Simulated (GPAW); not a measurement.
# Ge (P6_3mc) in GPAW: notebook

Runs on Ge. Level: LDA. Tasks: band structure, equation of state.

Everything below comes from runs of GPAW 26.7.0. Logs are shortened: lines on timing, memory, paths and dates and some standing lists are left out, and cuts for length are marked. The log counts tension as positive stress, the text compression.

### Step 1. The structure

It takes space group P6_3mc (No. 186, hexagonal). Conventional cell: a = 4.050 Å, b = 4.050 Å, c = 10.993 Å, α = 90.00°, β = 90.00°, γ = 120.00°. Ge (site symmetry 3m) has 3 Ge at 2.44 Å as nearest neighbours. Ge (site symmetry 3m) has 3 Ge at 2.44 Å as nearest neighbours.

This isn't the form of Ge at room conditions, which is diamond.

### Step 2. Band structure, LDA

Input file run.py:

```python
from ase import Atoms
from ase.dft.bandgap import bandgap
from ase.io import write
from ase.units import GPa
from gpaw import GPAW, PW

atoms = Atoms(['Ge', 'Ge', 'Ge', 'Ge'],
              cell=[[4.0504045371, 0.0, 0.0],
                    [-2.0252022685, 3.5077532247, 0.0],
                    [0.0, 0.0, 10.993359]],
              scaled_positions=[[0.6666666667, 0.3333333333, 0.414848],
                                [0.3333333333, 0.6666666667, 0.914848],
                                [0.0, 0.0, 0.477452],
                                [0.0, 0.0, 0.977452]],
              pbc=True)

calc = GPAW(mode=PW(600),
            xc='LDA',
            kpts={'size': (6, 6, 2), 'gamma': True},
            occupations={'name': 'fermi-dirac', 'width': 0.05},
            nbands=18,
            convergence={'density': 1e-05, 'energy': 1e-05},
            maxiter=150,
            txt='gpaw.txt')
atoms.calc = calc
energy = atoms.get_potential_energy()
forces = atoms.get_forces()
stress = atoms.get_stress()
calc.write('gs.gpw')
write('result.traj', atoms)
print(f'Energy: {energy:.6f} eV')
print('Forces (eV/A):')
print(forces.round(4))
print('Stress (GPa):', (stress / GPa).round(3))
print('Fermi level:', round(calc.get_fermi_level(), 4), 'eV')
print(f'Gap: {bandgap(calc)[0]:.4f} eV, direct: {bandgap(calc, direct=True)[0]:.4f} eV')

path = atoms.cell.bandpath('GMKGALHA,LM,KH', npoints=100, eps=1e-4)
bs_calc = calc.fixed_density(kpts=path, symmetry='off', nbands=40,
                             convergence={'bands': 'CBM+6.0', 'eigenstates': 1e-6}, txt='bands.txt')
bs = bs_calc.band_structure()
bs.write('bs.json')
print(f'Gap on the path: {bandgap(bs_calc)[0]:.4f} eV')
```

Potentials or basis: the program's PAW data sets (release 1.2.1) made for this functional, pw.

Started as:

```
OMP_NUM_THREADS=1 python run.py
```

gpaw.txt:

```text
__  _  _
 | _ |_)|_||  |
 |__||  | ||/\| - 26.7.0

Input parameters:
  mode=PW(ecut=600.0),
  convergence={'density': 1e-05, 'energy': 1e-05},
  kpts=MonkhorstPack(size=(6, 6, 2), gamma=True),
  maxiter=150,
  nbands=18,
  occupations=Occupations(name='fermi-dirac', width=0.05),
  xc=XC(name='LDA')

Diagonalizing LCAO Hamiltonian
Converting LCAO to pw mode

       GeGe

       Ge    Ge

Atoms  # Å, Bohr magnetons
|   | symbol |         x |        y |         z |    initial magnetic moments |
|---|--------|-----------|----------|-----------|-----------------------------|
| 0 |     Ge |  2.025202 | 1.169251 |  4.560573 | ( 0.0000,  0.0000,  0.0000) |
| 1 |     Ge | -0.000000 | 2.338502 | 10.057252 | ( 0.0000,  0.0000,  0.0000) |
| 2 |     Ge |  0.000000 | 0.000000 |  5.248801 | ( 0.0000,  0.0000,  0.0000) |
| 3 |     Ge |  0.000000 | 0.000000 | 10.745481 | ( 0.0000,  0.0000,  0.0000) |

Unit cell  # Å
| periodic |         x |        y |         z |   lengths |     angles |
|----------|-----------|----------|-----------|-----------|------------|
|      yes |  4.050405 | 0.000000 |  0.000000 |  4.050405 |  90.000000 |
|      yes | -2.025202 | 3.507753 |  0.000000 |  4.050405 |  90.000000 |
|      yes |  0.000000 | 0.000000 | 10.993359 | 10.993359 | 120.000000 |

Number of symmetries: 6
Symmetry operations  # r_c * U_cc + t_c -> r_c
|   | kind |            matrix            |
|---|------|------------------------------|
| 0 |  σ   |  1, 1, 0,  0,-1, 0,  0, 0, 1 |
| 1 |  E   |  1, 0, 0,  0, 1, 0,  0, 0, 1 |
| 2 |  C3  |  0, 1, 0, -1,-1, 0,  0, 0, 1 |
| 3 |  σ   |  0,-1, 0, -1, 0, 0,  0, 0, 1 |
| 4 |  σ   | -1, 0, 0,  1, 1, 0,  0, 0, 1 |
| 5 |  C3  | -1,-1, 0,  1, 0, 0,  0, 0, 1 |

BZ-sampling:
  Number of BZ points: 72
  Number of IBZ points: 14

  Monkhorst-Pack size: [6, 6, 2]
  Monkhorst-Pack shift: [0.08333333333333333, 0.08333333333333333, 0.25]

K-points  # in reciprocal-cell coordinates
|     |                                coordinates |     weight |
|-----|--------------------------------------------|------------|
|   0 | (  0.00000000,   0.00000000,   0.00000000) | 0.01388889 |
|   1 | (  0.00000000,   0.00000000,   0.50000000) | 0.01388889 |
|   2 | (  0.16666667,   0.00000000,   0.00000000) | 0.08333333 |
|   3 | (  0.16666667,   0.00000000,   0.50000000) | 0.08333333 |
|   4 | (  0.33333333,  -0.16666667,   0.00000000) | 0.08333333 |
|   5 | (  0.33333333,  -0.16666667,   0.50000000) | 0.08333333 |
|   6 | (  0.33333333,   0.00000000,   0.00000000) | 0.08333333 |
|   7 | (  0.33333333,   0.00000000,   0.50000000) | 0.08333333 |
|   8 | (  0.33333333,   0.33333333,   0.00000000) | 0.02777778 |
|   9 | (  0.33333333,   0.33333333,   0.50000000) | 0.02777778 |
| ... |                                            |            |
|  13 | (  0.50000000,   0.50000000,   0.50000000) | 0.04166667 |

Plane wave coefficients: 5232
Cutoff: 600.0 eV

Spin-components: 1 (collinear spins)
Bands:           18
Projectors:      20
Spin-degeneracy: 2
Datatype:        complex128

Parallelization:
  kpt:    1
  domain: 1
  band:   1

Density:
  Valence electrons: 16.0
  Components: 1
  Grid points: [24 24 63]
  Charge: 0.0  # |e|

Potential:
  Grid points: [24 24 63]

species:
  Ge:
    name:    Germanium
    Z:       32.0
    valence: 4
    core:    28
    charge:  0.0  # [|e|]
    compensation charges:
      type: gauss
      rc: 0.32  # [Å]
      lmax: 2
    cutoffs:
      filter: 1.77  # [Å]
      core: 3.42  # [Å]
    projectors
    | kind |    occ | energy [eV] | rcut [Å] |
    |------|--------|-------------|----------|
    |   4s |  2.000 |     -11.940 |    1.005 |
    |   4p |  2.000 |      -4.047 |    1.005 |
    |    s |        |      15.272 |    1.005 |
    |    p |        |      23.164 |    1.005 |
    |    d |        |       0.000 |    1.005 |

    Using partial waves for Ge as LCAO basis

Reference energy: -228071.270857  # eV

eigensolver:
  PPCG
  Converge bands: occupied
  niter=2

density mixing:
  MSR1-Mixer
  Pratt-step length: 0.05
  Maximum mixing coefficient: 0.75
  Old densities: 10
  SVD Regularization: 0.005
  Good broyden scale: 1.0
  Trust region scale: 1.0
  Backstep threshold: 4.0
  History deletion threshold: 6.0
  Fourier metric: weight=20.0, sigma=0.015

occupation numbers:
  Fermi-Dirac:
    width: 0.0500  # eV

poisson solver:
  ecut: 4800.0  # eV

xc functional:
  name: None

convergence criteria:
- Maximum integral of absolute [dens]ity change: 1e-05 electrons / valence electron
- Maximum [total energy] change in last 3 cyles: 1e-05 eV / valence electron
- Maximum integral of absolute [eigenst]ate change: 4e-08 eV^2 / valence electron
maximum number of iterations: 150

SCF iterations
|iter     | |      energy | eigst |  dens |
|---------|-|-------------|-------|-------|
|iter:   1| |  -18.432766 | -0.25 |       |
|iter:   2| |  -18.415260 | -2.13 | -0.96 |
|iter:   3| |  -18.218867 | -2.21 | -0.99 |
|iter:   4| |  -18.217143 | -3.41 | -1.69 |
|iter:   5| |  -18.217488 | -4.62 | -2.20 |
|iter:   6| |  -18.217564 | -5.53 | -2.95 |
|iter:   7| |  -18.217503c| -6.25 | -3.04 |
|iter:   8| |  -18.217497c| -7.16 | -3.47 |
|iter:   9| |  -18.217496c| -7.91c| -3.86 |
|iter:  10| |  -18.217497c| -8.26c| -4.29 |
|iter:  11| |  -18.217497c| -8.82c| -4.75 |
|iter:  12| |  -18.217497c| -9.66c| -5.72c|

Converged in 12 steps
Energy contributions relative to reference atoms: (reference = -228071.270857)

Energy contributions:
  Kinetic:          34.914380
  Coulomb:         -33.652686
  Zero:              0.002226
  External:          0.000000
  Xc:              -19.475412
  Entropy:          -0.012006
  Spinorbit:         0.000000
  ----------------------------
  Free energy:     -18.223500
  Extrapolated:    -18.217497

dipole moment: (-13.310705, -23.054817, 29.386849)  # |e|*Ang

Fermi level: 1.114
Eigenvalues  # (at kpt = [0.000, 0.000, 0.000])
| band index |      eig [eV] | occ [0-2] |
|------------|---------------|-----------|
|          0 |       -10.160 |     2.000 |
|          1 |       -10.129 |     2.000 |
|          2 |        -2.657 |     2.000 |
|          3 |        -2.199 |     2.000 |
|          4 |         0.651 |     2.000 |
|          5 |         0.651 |     2.000 |
[... 8 lines left out ...]
|         14 |         4.978 |     0.000 |
|         15 |         4.978 |     0.000 |
|        ... |               |           |
|         17 |         7.572 |     0.000 |

No gap
No difference between direct/indirect transitions

Forces  # eV/Ang
|        x |        y |        z |
|----------|----------|----------|
|  0.00000 | -0.00000 |  0.23048 |  # Ge   0
|  0.00000 |  0.00000 |  0.23047 |  # Ge   1
| -0.00000 |  0.00000 | -0.23049 |  # Ge   2
|  0.00000 |  0.00000 | -0.23049 |  # Ge   3

Stress tensor  # eV/Ang^3
|         x |         y |        z |
|-----------|-----------|----------|
|  0.019180 | -0.000000 | 0.000000 |
| -0.000000 |  0.019180 | 0.000000 |
|  0.000000 |  0.000000 | 0.006223 |

# Writing to gs.gpw (mode='')
```

bands.txt:

```text
Diagonalizing LCAO Hamiltonian
Converting LCAO to pw mode
convergence criteria:
- Maximum integral of absolute [eigenst]ate change: 1e-06 eV^2 / valence electron
maximum number of iterations: 150

SCF iterations
|iter     | |      energy | eigst |  dens |
|---------|-|-------------|-------|-------|
|iter:   1| |             | +1.02 |       |
[... 105 lines left out ...]
         [0.5       , 0.        , 0.125     ],
         [0.5       , 0.        , 0.        ],
         [0.33333333, 0.33333333, 0.        ],
         [0.33333333, 0.33333333, 0.1       ],
         [0.33333333, 0.33333333, 0.2       ],
         [0.33333333, 0.33333333, 0.3       ],
         [0.33333333, 0.33333333, 0.4       ],
         [0.33333333, 0.33333333, 0.5       ]])),
  maxiter=150,
  nbands=40,
  occupations=Occupations(name='fermi-dirac', width=0.05),
  symmetry=Symmetry(point_group=False, time_reversal=False),
  xc=XC(name='LDA')
```

Wall time 2.7 min (1 thread of Arm Neoverse V2, shared host); peak memory 0.67 GiB.

What came out:

| Property | Result |
| --- | --- |
| Free energy | -18.2235 eV |
| Pressure | -2.4 GPa |
| Largest force | 0.230 eV/Å |
| Band gap along the path | none (metal or under the smearing width) |

Forces in eV/Å, atoms in the order of the input:
```
Ge   0.000  0.000  0.230
Ge   0.000  0.000  0.230
Ge   0.000  0.000 -0.230
Ge   0.000  0.000 -0.230
```

Levels at the corners of the path, in eV from the Fermi level:
| point | band 5 | band 6 | band 7 | band 8 | band 9 | band 10 | band 11 | band 12 |
| --- | --- | --- | --- | --- | --- | --- | --- | --- |
| Γ | -0.46 | -0.46 | -0.45 | -0.45 | 0.24 | 0.45 | 1.54 | 3.76 |
| M | -1.98 | -1.95 | -1.26 | -1.08 | 0.58 | 0.82 | 1.50 | 1.58 |
| K | -3.69 | -3.69 | -0.21 | 0.00 | 0.00 | 0.24 | 4.37 | 4.37 |
| Γ | -0.46 | -0.46 | -0.45 | -0.45 | 0.24 | 0.45 | 1.54 | 3.76 |
| A | -0.46 | -0.46 | -0.46 | -0.46 | 0.30 | 0.30 | 2.54 | 2.54 |
| L | -1.97 | -1.97 | -1.16 | -1.16 | 0.65 | 0.65 | 1.55 | 1.55 |
| H | -3.70 | -3.70 | 0.00 | 0.00 | 0.01 | 0.01 | 4.18 | 4.18 |
| A | -0.46 | -0.46 | -0.46 | -0.46 | 0.30 | 0.30 | 2.54 | 2.54 |
| L | -1.97 | -1.97 | -1.16 | -1.16 | 0.65 | 0.65 | 1.55 | 1.55 |
| M | -1.98 | -1.95 | -1.26 | -1.08 | 0.58 | 0.82 | 1.50 | 1.58 |
| K | -3.69 | -3.69 | -0.21 | 0.00 | 0.00 | 0.24 | 4.37 | 4.37 |
| H | -3.70 | -3.70 | 0.00 | 0.00 | 0.01 | 0.01 | 4.18 | 4.18 |

### Step 3. Equation of state, LDA

Input file run.py:

```python
from ase import Atoms
from ase.eos import EquationOfState
from ase.io import Trajectory
from ase.units import GPa
from gpaw import GPAW, PW

atoms = Atoms(['Ge', 'Ge', 'Ge', 'Ge'],
              cell=[[4.0504045371, 0.0, 0.0],
                    [-2.0252022685, 3.5077532247, 0.0],
                    [0.0, 0.0, 10.993359]],
              scaled_positions=[[0.6666666667, 0.3333333333, 0.414848],
                                [0.3333333333, 0.6666666667, 0.914848],
                                [0.0, 0.0, 0.477452],
                                [0.0, 0.0, 0.977452]],
              pbc=True)

traj = Trajectory('eos.traj', 'w')
volumes, energies = [], []
for x in [0.94, 0.96, 0.98, 1.0, 1.02, 1.04, 1.06]:
    a = atoms.copy()
    a.set_cell(atoms.cell * x**(1 / 3), scale_atoms=True)
    calc = GPAW(mode=PW(600),
                xc='LDA',
                kpts={'size': (6, 6, 2), 'gamma': True},
                occupations={'name': 'fermi-dirac', 'width': 0.05},
                nbands=18,
                convergence={'density': 1e-05, 'energy': 1e-05},
                maxiter=150,
                txt=f'eos-{x:.2f}.txt')
    a.calc = calc
    energies.append(a.get_potential_energy(force_consistent=True))
    volumes.append(a.get_volume())
    p = -a.get_stress()[:3].mean() / GPa
    calc.write(f'eos-{x:.2f}.gpw')
    traj.write(a)
    print(f'{x:.2f} {volumes[-1]:10.4f} A^3 {energies[-1]:14.6f} eV {p:9.3f} GPa', flush=True)

v0, e0, B = EquationOfState(volumes, energies, eos='birchmurnaghan').fit()
print(f'V0 = {v0:.4f} A^3, E0 = {e0:.6f} eV, B0 = {B / GPa:.2f} GPa')
```

Potentials or basis: the program's PAW data sets (release 1.2.1) made for this functional, pw.

Started as:

```
OMP_NUM_THREADS=1 python run.py
```

Run time: 2.4 min. Hardware: 1 thread of Arm Neoverse V2, shared host; peak memory 0.36 GiB.

The run converged. Its results:

| Item | Value |
| --- | --- |
| Equilibrium volume | 36.15 Å³/atom (rough: see the caveat) |
| Bulk modulus at fixed shape and positions | 39 GPa (rough) |

Energy against volume, from the lowest point:
| volume (Å³/atom) | energy (meV/atom) |
| --- | --- |
| 36.705 | 0.00 |
| 37.486 | 4.55 |
| 38.267 | 12.16 |
| 39.048 | 22.45 |
| 39.829 | 35.09 |
| 40.610 | 49.66 |
| 41.391 | 65.74 |

Caveat: the minimum lies near or beyond the end of the volumes run; the cell was scaled at fixed shape and fractional positions, which overstates the stiffness of a crystal with free parameters, most of all of layers and chains.
